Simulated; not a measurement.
## Ba3Ge2N2: reading a single point

```yaml
crystal:
  lattice:
    - [9.68344, 0.00000, 0.00000]
    - [0.00000, 4.07346, 0.00000]
    - [-4.07627, 0.00000, 9.35112]
  atoms:
    - { symbol: Ba, position: [0.02870, 0.25000, 0.17390] }
    - { symbol: Ba, position: [0.97130, 0.75000, 0.82610] }
    - { symbol: N, position: [0.07150, 0.25000, 0.67640] }
    - { symbol: N, position: [0.92850, 0.75000, 0.32360] }
    - { symbol: N, position: [0.18300, 0.25000, 0.00030] }
    - { symbol: N, position: [0.81700, 0.75000, 0.99970] }
    - { symbol: Ge, position: [0.24680, 0.25000, 0.84720] }
    - { symbol: Ge, position: [0.75320, 0.75000, 0.15280] }
    - { symbol: Ge, position: [0.42180, 0.25000, 0.44550] }
    - { symbol: Ge, position: [0.57820, 0.75000, 0.55450] }
    - { symbol: Ba, position: [0.61430, 0.25000, 0.85580] }
    - { symbol: Ba, position: [0.38570, 0.75000, 0.14420] }
    - { symbol: Ba, position: [0.81230, 0.25000, 0.44160] }
    - { symbol: Ba, position: [0.18770, 0.75000, 0.55840] }
```

Level: PBE, no spin polarisation; 420 eV; 4×7×3 Γ-centred mesh; fermi-dirac occupations (width 0.1 eV); the program, fixed geometry.

Q: Metal or insulator?

A: It is a metal, with about 3.7 states/eV a cell as the mean within 0.25 eV of the Fermi level.

Q: What do density and ELF say about some of the short contacts?

A: N–Ge at 1.89 Å: least valence density 0.86 e/Å³ and ELF 0.47 there. Ge–Ge at 2.52 Å: least valence density 0.42 e/Å³ and ELF 0.66 there. Ba–N at 2.69 Å: least valence density 0.25 e/Å³ and ELF 0.16 there. Both are smooth PAW fields, read partly inside the augmentation spheres.

Q: What is the formation energy?

A: -0.61 eV an atom against the elements' usual phases (free molecules for gases, crystals otherwise, with no correction for O₂ or N₂), so it is bound against them; other compounds may still compete. Relaxing would lower it.

Q: Which atom feels the largest force, and which way?

A: The largest is on N3 (and as large on other atoms): 0.27 eV/Å, components (-0.17, 0.00, -0.21). It makes 174° with the line to a nearest neighbour, Ge7 at 1.89 Å, pointing away from it.

Q: Is the cell too large or too small?

A: The pressure is 0.1 GPa (compression positive), so with the atoms held at these fractions the cell is close to zero pressure.

Origin: a database entry at a rescaled volume. 

Run time: the run behind this (14 atoms in its input) took 77 s on one thread (processor not recorded). The program was a development build.
